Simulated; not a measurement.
# Ge in place of Si across 5 hosts

Each run holds one such defect in a supercell of its host and relaxes the ions at the host's lattice; DFT with the program (plane waves and PAW, scalar-relativistic, PBE). A charged cell has a uniform background.

| host | source of the cell | atoms in the cell | neighbours in the host (Å) | after relaxing (Å) | change (%) | gap on the mesh (eV) |
| --- | --- | --- | --- | --- | --- | --- |
| SiO2 (P6_422) | MP | 36 | 4 O at 1.61 | 1.74 | +8.1 | 5.1 |
| SiO2 (P3_221, quartz) | COD | 54 | 4 O at 1.61 | 1.75 | +8.4 | 5.5 |
| Si3N4 (P6_3/m) | COD | 42 | 4 N at 1.73 | 1.82 | +4.9 | 4.3 |
| SiC (F-43m, zinc blende) | COD | 54 | 4 C at 1.89 | 1.95 | +3.5 | 1.5 |
| SiC (P6_3mc, wurtzite) | COD | 32 | 4 C at 1.87–1.94 | ? | ? | ? |
| SiS2 (Ibam) | COD | 36 | 4 S at 2.13 | 2.23 | +4.7 | 2.4 |
| Si (Fd-3m, diamond) | COD | 54 | 4 Si at 2.35 | 2.39 | +1.5 | 0.6 |
| Si (Ia-3) | COD | 48 | 4 Si at 2.31–2.39 | 2.39–2.44 | +2.3 | none |

Q: Estimate the withheld values for SiC (P6_3mc, wurtzite).

A: after relaxing (Å): 1.94–1.96; change (%): +3.2; gap on the mesh (eV): 2.5. The neighbours move outwards in every host. The change is +8.4 % in SiO2 (P3_221, quartz) at one end and +1.5 % in Si (Fd-3m, diamond) at the other. The rank correlation of the change with the host's own bond length is -0.89.

A straight line through the other 7 rows, relaxed distance = 0.270 + 0.906 × host's bond length (rms miss 0.02 Å), gives 1.98 Å for host's bond length = 1.89, inside the range of the rows; the run gives 1.95 Å, no farther from the line than the rows themselves.

The perfect cells hold 32 to 54 atoms, so the defects feel their images. No gap above 0.1 eV remains in the cell of Si (Ia-3), so the state there may be spread over the cell or only partly filled; the count of electrons, a small gap of the host in PBE or the small cell can cause that. The calculated pressure of the neutral cells reaches 8 GPa. The atoms started on their sites, so minima off the site may be missed. Runs in which the defect rebuilt its surroundings (a neighbour moved by more than 0.75 Å, or the shell split) are left out, so the table shows the tamer cases.

Timing: 8 timed runs behind this (inputs of 32 to 54 atoms) took 56 s to 11 min of wall time each (median 3.8 min), on 1 to 4 threads of various Arm Neoverse and Intel Xeon processors. Launch command of the longest: `dft run input.yaml --threads 1 --pin off --max-ram 3072MiB --backend cpu --events-out ev --progress --plain --runs-dir out`. The machines were shared, and the program was a development build.
